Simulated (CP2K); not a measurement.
NiPt, 2 atoms in the cell. Symmetry: P4/mmm, No. 123, tetragonal system. The conventional cell has a = 2.710 Å, b = 2.710 Å, c = 3.578 Å, α = 90.00°, β = 90.00°, γ = 90.00°. Pt (site symmetry 4/mmm) has 8 Ni at 2.62 Å and 4 Pt at 2.71 Å as nearest neighbours. Ni (site symmetry 4/mmm) is surrounded by 8 Pt at 2.62 Å and 4 Ni at 2.71 Å. The cell comes from a database or a generator and needn't be the stable form of this composition.

- Program: CP2K 2026.2
- Task: relaxation of cell and atoms
- Functional: PBEsol
- Potentials or basis: GTH_POTENTIALS Pt GTH-PBE-q18, Ni GTH-PBE-q18; TZVP-MOLOPT-SR-GTH basis
- Density cutoff: 8163 eV
- k mesh: 8 × 8 × 6
- Occupations: fermi-dirac, width 0.01 eV
- Spin: collinear spin, ferromagnetic start
- Starting moments: [0.0, 1.0] μB
- SCF solver: diagonalisation with k points
- Quickstep method: GPW
- EPS_DEFAULT: 1.0E-10
- EPS_SCF: 5.0E-6
- MAX_SCF: 150
- SCF_GUESS: ATOMIC
- Mesh centred on Gamma: yes
- CHOLESKY: OFF
- EPS_EIGVAL: 1.0E-7
- MIXING METHOD: PULAY_MIXING
- MIXING ALPHA: 0.4
- NBUFFER: 5
- NGRIDS: 5
- EXTRAPOLATION: USE_PREV_P
- Basis sets: Pt TZVP-MOLOPT-SR-GTH-q18, Ni TZVP-MOLOPT-SR-GTH-q18
- Potentials: Pt GTH-PBE-q18 of GTH_POTENTIALS, Ni GTH-PBE-q18 of GTH_POTENTIALS
- MULTIPLICITY of the start: 3
- ADDED_MOS: [16, 18]
- Optimiser: BFGS
- Most steps: 40
- KEEP_SPACE_GROUP: yes
- Force threshold (eV/A): 0.03 eV/Å
- PRESSURE_TOLERANCE (bar): 200 bar
- Target pressure (GPa): 0 GPa
- REL_CUTOFF (Ry): 60 Ry
- MIXING BETA (1/bohr): 1.5 1/bohr
- CUTOFF of the grids: 600 Ry

Potentials or basis: GTH_POTENTIALS Pt GTH-PBE-q18, Ni GTH-PBE-q18; TZVP-MOLOPT-SR-GTH basis.

Launch:

```sh
$ OMP_NUM_THREADS=1 cp2k.psmp -i nipt_vcrelax.inp -o nipt_vcrelax.out
```

Hardware: 1 thread of Intel(R) Xeon(R) Platinum 8488C (Sapphire Rapids), with other jobs on the host.

Question: How long does it take, and how much memory?

Answer: It took 41 min on 1 thread of Intel(R) Xeon(R) Platinum 8488C (Sapphire Rapids), on a shared host, peak memory 0.66 GiB. Counts: scf iterations 356, k points 196, basis 70, bands 35, force evaluations 7, ion steps 7.
